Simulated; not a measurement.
Sr₂SiCl₂O₃, one structure, two calculations

Cell: a computed structure from the Materials Project (it need not be an observed phase).

```cif
data_Sr2SiCl2O3
_symmetry_space_group_name_H-M 'I4/m'
_symmetry_Int_Tables_number 87
_cell_length_a 11.2952
_cell_length_b 11.2952
_cell_length_c 9.6715
_cell_angle_alpha 90.000
_cell_angle_beta 90.000
_cell_angle_gamma 90.000
loop_
_atom_site_label
_atom_site_type_symbol
_atom_site_symmetry_multiplicity
_atom_site_Wyckoff_symbol
_atom_site_fract_x
_atom_site_fract_y
_atom_site_fract_z
Sr Sr 16 i 0.4186 0.2490 0.2701
Si Si 8 h 0.5965 0.3179 0.0000
Cl13 Cl 8 h 0.0964 0.7449 0.0000
Cl14 Cl 4 e 0.0000 0.0000 0.2010
Cl18 Cl 4 d 0.5000 0.0000 0.2500
O21 O 8 h 0.4497 0.3359 0.0000
O22 O 16 i 0.8707 0.2449 0.6457
```

One atom of each set is listed; the run and its k-mesh use a cell of 32 atoms with edges of 9.34, 9.34, 9.34 Å.

First run. The numbers come from a DFT calculation (PBE, plane waves and PAW, scalar-relativistic, 420 eV cutoff, Γ-centred 3×3×3 k-points, Fermi–Dirac smearing 0.02 eV).

```
site  V_zz (10²¹ V/m²)     η
  Sr              7.50  0.55
  Si             -4.60  0.45
Cl13             -3.29  0.03
Cl14             -5.33  0.00
Cl18             -4.34  0.00
 O21              9.02  0.04
 O22              4.79  0.03
```

Second run. The same atoms and settings, except that the functional is r2SCAN and the cutoff is 500 eV.

Q: Given the first result, estimate the second.

A: 

```csv
site,V_zz,η,change of V_zz
Sr,7.74,0.54,+0.24
Si,-4.67,0.44,-0.07
Cl13,-2.96,0.07,+0.33
Cl14,-4.71,0.00,+0.62
Cl18,-3.55,0.00,+0.79
O21,9.01,0.07,-0.01
O22,4.79,0.05,0.00
```

The largest change of V_zz is on Cl18, from -4.34 to -3.55. In per cent, |V_zz| changes by +3 on Sr, +1 on Si, -18 to -10 on Cl, 0 on O (all sites that start above 0.5).

Without spin–orbit coupling (the program notes it for Sr) the gradients can shift by some per cent, and by up to a factor of two, as the program warns.
For the second run: The largest force is 0.5 eV/Å, so the atoms aren't at the calculated equilibrium and relaxing them would move these values.

Timing: of two timed runs behind this (inputs of 32 atoms), the shorter needed 72 s of wall time and the longer 2.1 min, on one thread of Arm Neoverse V2. Launch command: `dft run input.yaml --threads 1 --pin off --max-ram 2560MiB --backend cpu --events-out ev --progress --plain --runs-dir out`. The hosts were shared with other jobs. The program was a development build.
